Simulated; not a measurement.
**InTe: relaxation of cell and atoms with BLYP+D3(BJ)**

Crystal: InTe.

```xyz
2
Lattice="0.0000 3.0800 3.0800 3.0800 0.0000 3.0800 3.0800 3.0800 0.0000" Properties=species:S:1:pos:R:3 pbc="T T T"
Te    3.0800    3.0800    3.0800
In    0.0000    0.0000    0.0000
```

- Program: an electronic-structure code
- Task: relaxation of cell and atoms
- Functional: BLYP
- Dispersion: D3(BJ)
- Potentials or basis: all-electron LAPW, scalar-relativistic
- Basis error allowed: 0.001 eV/atom
- k mesh: 8 × 8 × 8
- Occupations: fermi-dirac, width 0.05 eV
- Spin: no spin polarisation

- Relaxed volume: 30.24 Å³/atom
- Relaxed cell: a = 4.406 Å, b = 4.406 Å, c = 4.406 Å, α = 60.00°, β = 60.00°, γ = 60.00°
- Space group after relaxing (to 0.05 Å): Fm-3m (No. 225)
- Energy gained by relaxing: 4.8 meV/atom
- Ionic steps: 4
- Pressure after relaxing: 0.0 GPa

The path:
| step | energy change (eV) | largest force (eV/Å) | volume (Å³) |
| --- | --- | --- | --- |
| 1 | 0.0000 | 0.0000 | 58.44 |
| 2 | -0.0086 | 0.0000 | 61.13 |
| 3 | -0.0096 | 0.0000 | 60.48 |
| 4 | -0.0096 | 0.0000 | 60.48 |

Final structure:
```yaml
crystal:
  lattice:
    - [0.00000, 3.11554, 3.11554]
    - [3.11554, 0.00000, 3.11554]
    - [3.11554, 3.11554, 0.00000]
  atoms:
    - { symbol: Te, position: [0.50000, 0.50000, 0.50000] }
    - { symbol: In, position: [0.00000, 0.00000, 0.00000] }
```

It took 23 s on 1 thread of Arm Neoverse V1, with other jobs on the host, peak memory 0.33 GiB.

Spin-orbit coupling is left out, which matters for the levels of Te. Zero-point motion and thermal expansion aren't in these numbers.
